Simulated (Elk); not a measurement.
Sn: equation of state with LDA

Sn:

```xyz
2
Lattice="-2.9401 2.9401 1.5993 2.9401 -2.9401 1.5993 2.9401 2.9401 -1.5993" Properties=species:S:1:pos:R:3 pbc="T T T"
Sn    0.0000    0.0000    0.0000
Sn    0.0000    2.9401    0.7997
```

```json
{
 "Program": "Elk 11.2.3 (patched build)",
 "Task": "equation of state",
 "Functional": "LDA",
 "Potentials or basis": "APW+lo converged",
 "rgkmax": "10",
 "k mesh": "9 × 9 × 9",
 "Occupations": "fermi-dirac, width 0.05 eV",
 "Spin": "no spin polarisation",
 "Muffin-tin radii": "Sn 2.6 bohr",
 "gmaxvr": "20",
 "lmaxapw": "10",
 "lmaxo": "10",
 "nrmtscf": "1.5",
 "nxlo": "2",
 "lorbcnd": "yes",
 "nempty": "8",
 "epspot": "1e-06",
 "epsengy": "1e-05",
 "maxscl": "120",
 "tforce": "yes"
}
```

| Item | Value |
| --- | --- |
| Equilibrium volume | 26.19 Å³/atom |
| Bulk modulus at fixed shape and positions | 59 GPa |
| Pressure derivative of the bulk modulus | 4.6 |

Energy against volume, from the lowest point:
```
volume (Å³/atom)  energy (meV/atom)
          25.991               0.00
          26.544               0.58
          27.097               5.17
          27.650              13.33
          28.203              24.67
          28.756              38.85
          29.309              55.48
```

All runs of the series together: 7.6 min on 4 threads of Arm Neoverse V2, with other jobs on the host.

Caveat: the cell was scaled at fixed shape and fractional positions, which overstates the stiffness of a crystal with free parameters, most of all of layers and chains.
